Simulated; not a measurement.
The calculation used DFT PBE, scalar-relativistic, plane waves, PAW. Settings: cutoff 420 eV, Γ-centred meshes no coarser than 0.19 Å⁻¹ for metals and 0.3 Å⁻¹ for insulators (2π included), Gaussian smearing.

These are static lattice energies at zero pressure. Larger cells and other orderings weren't all tried, so the list isn't exhaustive. The k mesh leaves about 4 meV/atom of noise in metals. Spin–orbit coupling is left out. Magnetic atoms first started from parallel or listed moments, and other orders weren't tried. The functional can misorder magnetic and non-magnetic phases.

(1) Which is lower for HfFe2, the cubic Laves (C15) or the hexagonal Laves (C14) structure, and by how much?

## Answers

(1) The cubic Laves (C15) structure, by 16 meV/atom. It takes 14.2 Å³/atom against 14.2.

Cost: 4 of the runs behind this (PBE cell relaxation) needed 12 s to 14 min of wall time each, on 1 to 8 threads of various Arm Neoverse and Intel Xeon processors. The hosts were shared with other jobs. The program was a development build.
